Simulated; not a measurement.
Input of a run:

File input.yaml:

```yaml
crystal:
  lattice:
    - [3.0, 0.0, 0.0]
    - [0.0, 3.0, 0.0]
    - [0.0, 0.0, 3.38]
  atoms:
    - { symbol: Ru, position: [0.5, 0.5, 0.5] }
    - { symbol: Nb, position: [0.0, 0.0, 0.0] }
hamiltonian:
  xc: r2scan
  pseudopotentials: { kind: paw }
kpoints:
  mp_grid: { grid: [9, 9, 8] }
scf:
  occupations: { method: fermi_dirac, width: 0.05 }
output:
  forces: true
  stress: true
  eigenvalues: true
  write_density: true
  write_potential: true
  elf: true
  volumetric_format: npy
relax:
  f_tol: 0.01
  max_steps: 40
  cell: { stress_tol: 0.05 }
```

Potentials or basis: built-in PAW.

Command:

```console
$ dft run input.yaml --threads 2 --pin off --max-ram 5632MiB --backend cpu --events-out ev --progress --plain --runs-dir out
```

(1) Predict the relaxed cell.

(2) Estimate the space group after relaxing (to 0.05 Å).

(3) Predict the relaxed volume.

## Answers

(1) a = 3.057 Å, b = 3.057 Å, c = 3.376 Å, α = 90.00°, β = 90.00°, γ = 90.00°.

(2) P4/mmm (No. 123).

(3) 15.78 Å³/atom.

Caveat: the PAW data sets come from PBE, with cores solved anew for the run's functional, which leaves a small shift of forces and pressure.

Timing: the r2SCAN cell relaxation behind this (2 atoms in its input) took 11 s of wall time on 2 threads of Intel Xeon 6975P-C (Granite Rapids), with a peak memory of 0.49 GiB. The host was shared, so the time is rough. The program was a development build.
